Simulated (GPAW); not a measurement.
# GaP (F-43m) in GPAW: settings compared, part 2 of 2

GPAW 26.7.0. The steps go on from the part before.

**4. Equation of state, BLYP**

Input file run.py:

```python
from ase.eos import EquationOfState
from ase.io import Trajectory, read
from ase.units import GPa
from gpaw import GPAW, PW, setup_paths

setup_paths.insert(0, '.')

atoms = read('GaP.xyz')

traj = Trajectory('eos.traj', 'w')
volumes, energies = [], []
for x in [0.94, 0.96, 0.98, 1.0, 1.02, 1.04, 1.06]:
    a = atoms.copy()
    a.set_cell(atoms.cell * x**(1 / 3), scale_atoms=True)
    calc = GPAW(mode=PW(600),
                xc='BLYP',
                kpts={'size': (8, 8, 8), 'gamma': True},
                occupations={'name': 'fermi-dirac', 'width': 0.05},
                nbands=11,
                convergence={'density': 1e-05, 'energy': 1e-05},
                eigensolver='davidson',
                maxiter=150,
                txt=f'eos-{x:.2f}.txt')
    a.calc = calc
    energies.append(a.get_potential_energy(force_consistent=True))
    volumes.append(a.get_volume())
    p = -a.get_stress()[:3].mean() / GPa
    calc.write(f'eos-{x:.2f}.gpw')
    traj.write(a)
    print(f'{x:.2f} {volumes[-1]:10.4f} A^3 {energies[-1]:14.6f} eV {p:9.3f} GPa', flush=True)

v0, e0, B = EquationOfState(volumes, energies, eos='birchmurnaghan').fit()
print(f'V0 = {v0:.4f} A^3, E0 = {e0:.6f} eV, B0 = {B / GPa:.2f} GPa')
```

Input file GaP.xyz:

```xyz
2
Lattice="0.0000000000 2.7252500000 2.7252500000 2.7252500000 0.0000000000 2.7252500000 2.7252500000 2.7252500000 0.0000000000" Properties=species:S:1:pos:R:3 pbc="T T T"
Ga     0.0000000000      0.0000000000      0.0000000000
P      4.0878750000      4.0878750000      4.0878750000
```

Potentials or basis: PAW data sets generated in the run's folder for this functional, pw.

Started as:

```sh
gpaw-setup -f BLYP Ga P
OMP_NUM_THREADS=1 python run.py
```

It converged, with:

```
Equilibrium volume : 22.27 Å³/atom (rough: see the caveat)
Bulk modulus       : 67 GPa (rough)
```

Energy against volume, from the lowest point:
```csv
volume (Å³/atom),energy (meV/atom)
19.026,127.31
19.431,91.96
19.836,63.06
20.240,39.97
20.645,22.10
21.050,8.94
21.455,0.00
```

Caveat: the data sets keep Ga 3d, Li 1s and Be 1s frozen, and some such compounds lay over 1.5 % in volume off other programs; the minimum lies near or beyond the end of the volumes run.

**5. Equation of state, revPBE+D4**

Input file run.py:

```python
from ase import Atoms
from ase.calculators.mixing import SumCalculator
from ase.eos import EquationOfState
from ase.io import Trajectory
from ase.units import GPa
from dftd4.ase import DFTD4
from gpaw import GPAW, PW

atoms = Atoms(['Ga', 'P'],
              cell=[[0.0, 2.72525, 2.72525],
                    [2.72525, 0.0, 2.72525],
                    [2.72525, 2.72525, 0.0]],
              scaled_positions=[[0.0, 0.0, 0.0],
                                [0.75, 0.75, 0.75]],
              pbc=True)

traj = Trajectory('eos.traj', 'w')
volumes, energies = [], []
for x in [0.94, 0.96, 0.98, 1.0, 1.02, 1.04, 1.06]:
    a = atoms.copy()
    a.set_cell(atoms.cell * x**(1 / 3), scale_atoms=True)
    calc = GPAW(mode=PW(600),
                xc='revPBE',
                kpts={'size': (8, 8, 8), 'gamma': True},
                occupations={'name': 'fermi-dirac', 'width': 0.05},
                nbands=11,
                convergence={'density': 1e-05, 'energy': 1e-05},
                maxiter=150,
                txt=f'eos-{x:.2f}.txt')
    a.calc = SumCalculator([calc, DFTD4(method='revpbe')])
    energies.append(a.get_potential_energy())
    volumes.append(a.get_volume())
    p = -a.get_stress()[:3].mean() / GPa
    calc.write(f'eos-{x:.2f}.gpw')
    traj.write(a)
    print(f'{x:.2f} {volumes[-1]:10.4f} A^3 {energies[-1]:14.6f} eV {p:9.3f} GPa', flush=True)

v0, e0, B = EquationOfState(volumes, energies, eos='birchmurnaghan').fit()
print(f'V0 = {v0:.4f} A^3, E0 = {e0:.6f} eV, B0 = {B / GPa:.2f} GPa')
```

Potentials or basis: the program's PAW data sets (release 1.2.1) made for this functional, pw.

Started as:

```sh
OMP_NUM_THREADS=1 python run.py
```

It converged, with:

| Quantity | Value |
| --- | --- |
| Equilibrium volume | 20.23 Å³/atom |
| Bulk modulus | 91 GPa |
| Pressure derivative of the bulk modulus | 4.7 |

Energy against volume, from the lowest point:
```
volume (Å³/atom)  energy (meV/atom)
          19.026              22.76
          19.431               9.64
          19.836               2.27
          20.240               0.00
          20.645               2.32
          21.050               8.71
          21.455              18.74
```

Caveat: the data sets keep Ga 3d, Li 1s and Be 1s frozen, and some such compounds lay over 1.5 % in volume off other programs.

**6. Equation of state, OLYP+D4**

Input file run.py:

```python
from ase.calculators.mixing import SumCalculator
from ase.eos import EquationOfState
from ase.io import Trajectory
from ase.spacegroup import crystal
from ase.units import GPa
from dftd4.ase import DFTD4
from gpaw import GPAW, PW, setup_paths

setup_paths.insert(0, '.')

# Ga 4a
# P 4c
atoms = crystal(['Ga', 'P'],
                basis=[[0.0, 0.0, 0.0],
                       [0.25, 0.25, 0.25]],
                spacegroup=216, setting=1,  # F-43m
                cellpar=[5.4505, 5.4505, 5.4505, 90.0, 90.0, 90.0],
                primitive_cell=True)

traj = Trajectory('eos.traj', 'w')
volumes, energies = [], []
for x in [0.94, 0.96, 0.98, 1.0, 1.02, 1.04, 1.06]:
    a = atoms.copy()
    a.set_cell(atoms.cell * x**(1 / 3), scale_atoms=True)
    calc = GPAW(mode=PW(600),
                xc='GGA_X_OPTX+GGA_C_LYP',
                kpts={'size': (8, 8, 8), 'gamma': True},
                occupations={'name': 'fermi-dirac', 'width': 0.05},
                nbands=11,
                convergence={'density': 1e-05, 'energy': 1e-05},
                eigensolver='davidson',
                maxiter=150,
                txt=f'eos-{x:.2f}.txt')
    a.calc = SumCalculator([calc, DFTD4(method='olyp')])
    energies.append(a.get_potential_energy())
    volumes.append(a.get_volume())
    p = -a.get_stress()[:3].mean() / GPa
    calc.write(f'eos-{x:.2f}.gpw')
    traj.write(a)
    print(f'{x:.2f} {volumes[-1]:10.4f} A^3 {energies[-1]:14.6f} eV {p:9.3f} GPa', flush=True)

v0, e0, B = EquationOfState(volumes, energies, eos='birchmurnaghan').fit()
print(f'V0 = {v0:.4f} A^3, E0 = {e0:.6f} eV, B0 = {B / GPa:.2f} GPa')
```

Potentials or basis: PAW data sets generated in the run's folder for this functional, pw.

Started as:

```sh
gpaw-setup -f GGA_X_OPTX+GGA_C_LYP Ga P
OMP_NUM_THREADS=1 python run.py
```

It converged, with:

| Item | Value |
| --- | --- |
| Equilibrium volume | 19.59 Å³/atom |
| Bulk modulus | 96 GPa |
| Pressure derivative of the bulk modulus | 4.7 |

Energy against volume, from the lowest point:
| volume (Å³/atom) | energy (meV/atom) |
| --- | --- |
| 19.026 | 4.77 |
| 19.431 | 0.00 |
| 19.836 | 0.49 |
| 20.240 | 5.65 |
| 20.645 | 14.97 |
| 21.050 | 27.98 |
| 21.455 | 44.25 |

Caveat: the data sets keep Ga 3d, Li 1s and Be 1s frozen, and some such compounds lay over 1.5 % in volume off other programs.

**7. The runs side by side**

```tsv
level	potentials or basis	data set	eigensolver	V0 of scaled cells (Å³/atom)	B0 (GPa)
LDA	JTH PAW 2.0, LDA, pw	Ga jth, P jth	-	19.56	90
M06-L+D4	GPAW PAW data sets (gpaw-data 1.2.1), pw	-	-	-	-
BLYP	PAW data sets generated in the run's folder for this functional, pw	-	davidson	-	-
revPBE+D4	the program's PAW data sets (release 1.2.1) made for this functional, pw	-	-	20.23	91
OLYP+D4	PAW data sets generated in the run's folder for this functional, pw	-	davidson	19.59	96
```

Alike in all rows: task equation of state; no spin polarisation; cell as given; k mesh 8 × 8 × 8; cutoff (eV) 600; smearing fermi-dirac 0.05 eV.

Caveats: the data sets keep Ga 3d, Li 1s and Be 1s frozen, and some such compounds lay over 1.5 % in volume off other programs (some runs); the program truncates these outside data sets (some runs); the PAW data sets were made with another functional, which shifts forces and pressure a little (some runs); the minimum lies near or beyond the end of the volumes run (some runs).

Absolute energies hang on the potentials; compare differences alone.

**8. Comparison with measurements**

Step 2. Measured bulk modulus of GaP: 87.5 GPa (“Phosphorous dimerization in GaP at high pressure”, 2017, arxiv:1709.06667). This calculation gives 90 GPa (+3.4 %). The fit is for a static lattice scaled at fixed shape and fixed fractional positions.

Step 5. Measured bulk modulus of GaP: 87.5 GPa (“Phosphorous dimerization in GaP at high pressure”, 2017, arxiv:1709.06667). This calculation gives 91 GPa (+3.5 %). The fit is for a static lattice scaled at fixed shape and fixed fractional positions.

Step 6. Measured bulk modulus of GaP: 87.5 GPa (“Phosphorous dimerization in GaP at high pressure”, 2017, arxiv:1709.06667). This calculation gives 96 GPa (+9.8 %). The fit is for a static lattice scaled at fixed shape and fixed fractional positions.
